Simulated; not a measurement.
Set up this calculation, as the native input.

| Item | Value |
| --- | --- |
| Task | band structure |
| Functional | PBEsol |
| Potentials or basis | built-in PAW |
| Cutoff | 420 eV (not typed: the program's choice for these potentials) |
| k mesh | 7 × 7 × 7 |
| Occupations | fermi-dirac, width 0.05 eV |
| Spin | spin-orbit coupling, no magnetisation |
| Path | [["G", "X", "W", "K", "G", "L", "U", "W", "L", "K"], ["U", "X"]] |
| Points for each segment of the path | 14 |

Crystal: AlAs.

```
As Al
1.0
     0.00000    2.64846    2.64846
     2.64846    0.00000    2.64846
     2.64846    2.64846    0.00000
As Al
1 1
Direct
  0.00000 0.00000 0.00000
  0.50000 0.50000 0.50000
```

Measurements of this composition are mostly on another form, of space group No. 216.

The input as run:

input.yaml

```yaml
crystal:
  lattice:
    - [0.0, 2.648456, 2.648456]
    - [2.648456, 0.0, 2.648456]
    - [2.648456, 2.648456, 0.0]
  atoms:
    - { symbol: As, position: [0.0, 0.0, 0.0] }
    - { symbol: Al, position: [0.5, 0.5, 0.5] }
hamiltonian:
  xc: pbesol
  pseudopotentials: { kind: paw_fr }
magnetization:
  noncollinear: true
  spin_orbit: true
kpoints:
  mp_grid: { grid: [7, 7, 7] }
  band_path:
    path:
      - [[0.0, 0.0, 0.0], [0.5, 0.0, 0.5], [0.5, 0.25, 0.75], [0.375, 0.375, 0.75], [0.0, 0.0, 0.0], [0.5, 0.5, 0.5], [0.625, 0.25, 0.625], [0.5, 0.25, 0.75], [0.5, 0.5, 0.5], [0.375, 0.375, 0.75]]
      - [[0.625, 0.25, 0.625], [0.5, 0.0, 0.5]]
    npoints: 14
scf:
  occupations: { method: fermi_dirac, width: 0.05 }
  n_extra_bands: 6
output:
  forces: true
  stress: true
  eigenvalues: true
  fatbands: true
```

Potentials or basis: built-in PAW.

The run is started by

```bash
$ dft run input.yaml --threads 2 --pin off --max-ram 5632MiB --backend cpu --events-out ev --progress --plain --runs-dir out
```

Results of the run:

| Item | Value |
| --- | --- |
| Pressure | -2.3 GPa |
| Band gap on the k mesh | none (metal or under the smearing width) |

Caveat: the PAW data sets come from PBE, with cores solved anew for the run's functional, which leaves a small shift of forces and pressure.

It took 11 s on 2 threads of Arm Neoverse V2 (shared host), peak memory 0.39 GiB.
